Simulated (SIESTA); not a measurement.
**ZrSeS under changes of volume**

One of the cells (25.311 Å³/atom); the others are scaled copies at fixed shape and fractional positions:

```
CELL_PARAMETERS angstrom
3.75002 0.00000 0.00000
-1.87501 3.24762 0.00000
0.00000 0.00000 6.23482
ATOMIC_POSITIONS crystal
Zr 0.00000 0.00000 0.01251
Se 0.66667 0.33333 0.75338
S 0.33333 0.66667 0.23411
```

The cell comes from a database or a generator and needn't be the stable form of this composition.

| Property | Result |
| --- | --- |
| Program | SIESTA 5.4.2 |
| Functional | LDA |
| Potentials or basis | PseudoDojo 0.4 standard (LDA files) |
| Basis | DZP (energy shift 0.003 Ry; two zetas on semicore shells) |
| Grid cutoff | 800 Ry |
| Energy shift | 0.003 Ry |
| k mesh | 8 × 8 × 5 |
| Occupations | fermi-dirac, width 0.05 eV |
| Spin | no spin polarisation |

```csv
volume (Å³/atom),energy over the lowest point (meV/atom),pressure (GPa),gap on the mesh (eV),largest force (eV/Å)
23.792,4.08,2.3,0.43,0.917
24.298,0.00,0.3,0.46,0.640
24.804,?,?,?,?
25.311,9.47,-3.2,0.52,0.266
25.817,21.86,-4.6,0.54,0.331
26.323,38.67,-6.0,0.56,0.527
26.829,59.46,-7.2,0.58,0.709
```

What does the run at 24.804 Å³/atom give?

Energy over the lowest point 1.99 meV/atom; pressure -1.5 GPa; gap on the mesh 0.49 eV; largest force 0.384 eV/Å.

Worked out: A Birch-Murnaghan fit of order 3 (a polynomial in V^(-2/3)) to the other rows has its minimum at 24.38 Å³/atom with B0 = V·E''(V) = 91 GPa and B' = 4.1 at fixed shape and positions, which overstates the stiffness. It gives 1.99 meV/atom at 24.804 Å³/atom, against the run's 1.99, and -dE/dV = -1.5 GPa, against -1.5. A straight line through the other rows of the gap, of slope 1.26 eV per unit of ln V, gives 0.49 eV, against the run's 0.49.

Energies are extrapolated to zero smearing.

Caveats: an odd mesh through Γ misses points on the zone boundary, where band edges often lie; the basis of atomic orbitals isn't converged, which shifts pressures, moduli and gaps. Spin-orbit coupling on Se, Zr is left out.

Run times: 7 timed runs behind this (LDA single point; inputs of 3 atoms) took 65 to 73 s of wall time each (median 68 s), on one thread of Arm Neoverse V1. Launch command of the longest: `siesta ZrSeS.fdf > ZrSeS.out 2>&1`. The hosts were shared, so the times are rough.
